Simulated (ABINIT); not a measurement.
The system is HfS.

```
CELL_PARAMETERS angstrom
3.38520 0.00000 0.00000
-1.69260 2.93167 0.00000
0.00000 0.00000 3.42924
ATOMIC_POSITIONS crystal
Hf 0.00000 0.00000 0.00000
S 0.66667 0.33333 0.50000
```

The cell comes from a database or a generator and needn't be the stable form of this composition.

Base run:

```yaml
Program: ABINIT 10.8.3 (patched build)
Functional: revPBE
Potentials_or_basis: JTH PAW PBE v2.0
Cutoff: 653 eV
k_mesh: 9 × 9 × 8
Occupations: fermi-dirac, width 0.05 eV
Spin: no spin polarisation
```

Its results: band gap on the k mesh none (metal or under the smearing width); pressure 3.8 GPa.

The run is repeated on the same cell with these changes: functional from revPBE to PBEsol. What comes out?

Band gap on the k mesh none (metal or under the smearing width); pressure -3.8 GPa.

PBEsol binds more tightly than revPBE, so the same cell stands under less pressure.

Caveats: the PAW data sets were made with another functional, which shifts forces and pressure a little.

Wall times with 2 atoms in the input: revPBE single point, 24 s; PBEsol single point, 28 s. They ran on one thread of Arm Neoverse V2. Launch command: `abinit run.abi > log 2>&1`. This isn't a like-for-like benchmark. The hosts were shared with other jobs, which can slow a run.
